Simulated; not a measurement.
The system is NiS.

```
Ni S
1.0
     3.42500    0.00000    0.00000
    -1.71250    2.96614    0.00000
     0.00000    0.00000    5.34000
Ni S
2 2
Direct
  0.00000 0.00000 0.50000
  0.00000 0.00000 0.00000
  0.66667 0.33333 0.75000
  0.33333 0.66667 0.25000
```

* Program: an electronic-structure code
* Task: relaxation of cell and atoms
* Functional: RPBE
* Potentials or basis: built-in PAW
* Cutoff: 420 eV (not typed: the program's choice for these potentials)
* k mesh: 9 × 9 × 5
* Occupations: fermi-dirac, width 0.05 eV
* Spin: collinear spin, ferromagnetic start
* Starting moments: [1.0, 1.0, 0.0, 0.0] μB

At the start: volume 13.56 Å³/atom.

Question: Where does the relaxation end?

Answer: It ends after 5 steps and the volume is 13.78 Å³/atom (+1.6 %); space group P6_3/mmc (No. 194, to 0.05 Å); moment 0.00 μB per cell.

Step by step:
| step | energy change (eV) | largest force (eV/Å) | volume (Å³) |
| --- | --- | --- | --- |
| 1 | 0.0000 | 0.0000 | 54.25 |
| 2 | -0.0141 | 0.0000 | 54.75 |
| 3 | -0.0164 | 0.0000 | 55.08 |
| 4 | -0.0164 | 0.0000 | 55.11 |
| 5 | -0.0165 | 0.0000 | 55.11 |

Final structure:
```
Ni S
1.0
     3.47772    0.00000    0.00000
    -1.73886    3.01180    0.00000
     0.00000    0.00000    5.26133
Ni S
2 2
Direct
  0.00000 0.00000 0.50000
  0.00000 0.00000 0.00000
  0.66667 0.33333 0.75000
  0.33333 0.66667 0.25000
```

Caveat: the plane-wave basis is chosen anew once the cell has moved, so the energies of steps on either side of that aren't comparable; the PAW data sets come from PBE, with cores solved anew for the run's functional, which leaves a small shift of forces and pressure; the starting moments weren't kept.

Timing: the RPBE cell relaxation behind this (4 atoms in its input) took 45 s of wall time on 2 threads of Intel Xeon at 2.5 GHz (Skylake/Cascade Lake), with a peak memory of 0.43 GiB. Command: `dft run input.yaml --threads 2 --pin off --max-ram 5632MiB --backend cpu --events-out ev --progress --plain --runs-dir out`. The host was shared with other jobs. The program was a development build.
